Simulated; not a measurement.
## Migration of Li in ZnS

These are results of an electronic-structure code, DFT PBE, scalar-relativistic, plane waves, PAW, not measurements. Settings: 420 eV cutoff, 2×2×2 k-mesh, Gaussian smearing of 0.02 eV, no spin polarisation.

Host crystal, relaxed:

```
Zn S
1.0
     1.92310    1.11030    9.44929
    -1.92310    1.11030    9.44929
     0.00000   -2.22061    9.44929
Zn S
3 3
Direct
  0.99997 0.99997 0.99997
  0.22225 0.22225 0.22225
  0.44453 0.44453 0.44453
  0.08330 0.08330 0.08330
  0.52785 0.52785 0.52785
  0.30543 0.30543 0.30543
```

In a supercell of 18 host sites with charge +1, interstitial Li hops to an equivalent place, moving 3.85 Å between the relaxed ends. Climbing-image nudged elastic band at fixed cell with images 0 (start) to 4 (end), the path measured over all atoms, converged to 0.05 eV/Å; the order of the saddle wasn't checked, and the small cell leaves errors of about a tenth of an eV.

Supercell rows in host cell vectors: -1 -1 2; 1 -2 1; 0 0 1. Li was set at (0.700, 0.700, 0.725) of the host cell.

At the relaxed start Li has 3 S at 2.47 Å, 3 Zn at 2.69 Å.

Problem. How high is the barrier, and where does the atom pass?

Solution. 0.58 eV at image 2, where Li has 1 S at 2.21 Å, 2 S at 2.26 Å, 1 Zn at 2.35 Å, 2 Zn at 2.51 Å, 1 S at 3.03 Å, 1 Zn at 3.10 Å.

Cost: 1 run of about 5.7 core-minutes, on Intel Xeon Platinum 8581C (Emerald Rapids) (shared hosts).